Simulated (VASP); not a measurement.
BP: single point with PBE

The system is BP.

```
B P
1.0
     3.19974    5.54212    5.30562
    -6.39949    0.00000    5.30562
     3.19974   -5.54212    5.30562
B P
24 24
Direct
  0.33346 0.50013 0.66679
  0.66679 0.83346 0.00013
  0.50013 0.66679 0.33346
  0.50013 0.16679 0.83346
  0.33346 0.00013 0.16679
  0.66679 0.33346 0.50013
  0.00013 0.66679 0.83346
  0.83346 0.50013 0.16679
  0.16679 0.83346 0.50013
  0.83346 0.00013 0.66679
  0.16679 0.33346 0.00013
  0.00013 0.16679 0.33346
  0.16679 0.50013 0.33346
  0.50013 0.83346 0.66679
  0.33346 0.66679 0.00013
  0.33346 0.16679 0.50013
  0.16679 0.00013 0.83346
  0.50013 0.33346 0.16679
  0.83346 0.66679 0.50013
  0.66679 0.50013 0.83346
  0.00013 0.83346 0.16679
  0.66679 0.00013 0.33346
  0.00013 0.33346 0.66679
  0.83346 0.16679 0.00013
  0.45821 0.62487 0.79154
  0.79154 0.95821 0.12487
  0.62487 0.79154 0.45821
  0.62487 0.29154 0.95821
  0.45821 0.12487 0.29154
  0.79154 0.45821 0.62487
  0.12487 0.79154 0.95821
  0.95821 0.62487 0.29154
  0.29154 0.95821 0.62487
  0.95821 0.12487 0.79154
  0.29154 0.45821 0.12487
  0.12487 0.29154 0.45821
  0.29154 0.62487 0.45821
  0.62487 0.95821 0.79154
  0.45821 0.79154 0.12487
  0.45821 0.29154 0.62487
  0.29154 0.12487 0.95821
  0.62487 0.45821 0.29154
  0.95821 0.79154 0.62487
  0.79154 0.62487 0.95821
  0.12487 0.95821 0.29154
  0.79154 0.12487 0.45821
  0.12487 0.45821 0.79154
  0.95821 0.29154 0.12487
```

Measurements of this composition are mostly on another form, of space group No. 216.

The cell isn't the ideal one: the perfect crystal in a cell of 48 atoms.

```yaml
Program: VASP 6.6.1
Task: single point
Functional: PBE
Potentials_or_basis: VASP PAW PBE potentials, release 64 (B, P)
Cutoff: 520 eV
k_mesh: 1 × 1 × 1
Occupations: gaussian, width 0.01 eV
Spin: no spin polarisation
Dipole_correction: no
Further_INCAR_settings: LREAL = Auto; ALGO = Normal; EDIFF = 1e-06; NBANDS = 126
```

```json
{"Pressure": "-1.6 GPa", "Largest force": "0.042 eV/Å", "Band gap on the k mesh": "1.19 eV"}
```

Forces in eV/Å, atoms in the order of the input:
```
B    0.000  0.000 -0.042
B    0.000  0.000 -0.042
B    0.000  0.000 -0.042
B    0.000  0.000 -0.042
B    0.000  0.000 -0.042
B    0.000  0.000 -0.042
B    0.000  0.000 -0.042
B    0.000  0.000 -0.042
B    0.000  0.000 -0.042
B    0.000  0.000 -0.042
B    0.000  0.000 -0.042
B    0.000  0.000 -0.042
B    0.000  0.000 -0.042
B    0.000  0.000 -0.042
B    0.000  0.000 -0.042
B    0.000  0.000 -0.042
B    0.000  0.000 -0.042
B    0.000  0.000 -0.042
B    0.000  0.000 -0.042
B    0.000  0.000 -0.042
B    0.000  0.000 -0.042
B    0.000  0.000 -0.042
B    0.000  0.000 -0.042
B    0.000  0.000 -0.042
P    0.000  0.000  0.042
P    0.000  0.000  0.042
P    0.000  0.000  0.042
P    0.000  0.000  0.042
P    0.000  0.000  0.042
P    0.000  0.000  0.042
P    0.000  0.000  0.042
P    0.000  0.000  0.042
P    0.000  0.000  0.042
P    0.000  0.000  0.042
P    0.000  0.000  0.042
P    0.000  0.000  0.042
P    0.000  0.000  0.042
P    0.000  0.000  0.042
P    0.000  0.000  0.042
P    0.000  0.000  0.042
P    0.000  0.000  0.042
P    0.000  0.000  0.042
P    0.000  0.000  0.042
P    0.000  0.000  0.042
P    0.000  0.000  0.042
P    0.000  0.000  0.042
P    0.000  0.000  0.042
P    0.000  0.000  0.042
```

Stress tensor (GPa, compression positive):
```
-3.77  0.00  0.00
 0.00 -3.77  0.00
 0.00  0.00  2.89
```

Levels at points of the mesh, in eV from the valence-band top:
| k point | band 94 | band 95 | band 96 | band 97 | band 98 | band 99 |
| --- | --- | --- | --- | --- | --- | --- |
| (0.00, 0.00, 0.00) | -0.45 | 0.00 | 0.00 | 1.19 | 1.19 | 1.19 |

Wall time 2.9 min on 1 thread of Intel(R) Xeon(R) Platinum 8175M CPU @ 2.50GHz (Skylake/Cascade Lake) (shared host), peak memory 0.54 GiB.

Caveat: the k mesh is coarse (spacing up to 0.76 Å⁻¹), so the values aren't converged; an odd mesh through Γ misses points on the zone boundary, where band edges often lie.
